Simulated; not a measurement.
## Which crystals distort when shaken?

Calculated with a plane-wave PAW code (scalar-relativistic, PAW set soft_2), not measured. The perfect supercell of each relaxed crystal is shaken by about 0.04 Å and relaxed again at fixed cell, without symmetry. A gain in energy shows that the symmetric structure isn't a minimum at this level of theory; gains under about 1 meV an atom are noise of the supercell's mesh, and no gain tests only distortions that fit this supercell.

```
crystal  space group                       method  atoms in the supercell  energy gained (meV/atom)  largest move (Å)  notes
   CeO2          225    PBE+U (Ce 5 eV, O 5.5 eV)                      24                       0.0              0.00      –
   SiO2          122                          PBE                      24                       0.0              0.02      –
   TiO2          141                       PBEsol                      30                       0.0              0.00      –
  In2O3          167                       PBEsol                      40                       0.0              0.00      –
 EuCuSF          129  PBEsol+U (Eu 5 eV, Cu 4 eV)                      16                       0.0              0.00      a
 LaCoO3          221           PBEsol+U (Co 5 eV)                      20                      11.9              0.23      –
  CaCl2           58                       PBEsol                      24                         ?                 ?      –
    AlN          186                       PBEsol                      36                       0.0              0.00      –
```

Notes: a, open f or d shells may hold a state above the lowest.

What does the calculation give for the withheld row?

energy gained (meV/atom): 0.0; largest move (Å): 0.01.

Which of them gain more than 2 meV an atom?

LaCoO3.

Run times: 39 timed runs behind this took 0.98 s to 2.8 min of wall time each (median 6.7 s), on 8 threads of various Arm Neoverse and Intel Xeon processors. Among them: PBE single point (24 atoms), 0.98 s; PBEsol+U single point (2 runs, 16 to 20 atoms), 3.1 to 3.8 s each; PBE+U single point (24 atoms), 5.7 s; PBEsol cell relaxation (4 runs, 4 to 10 atoms), 2.7 to 16 s each; PBEsol relaxation (4 runs, 24 to 40 atoms), 16 to 56 s each; PBEsol+U relaxation (2 runs, 16 to 20 atoms), 45 s to 2.2 min each. Each time covers all that its run computed. The hosts were shared, and the program was a development build.
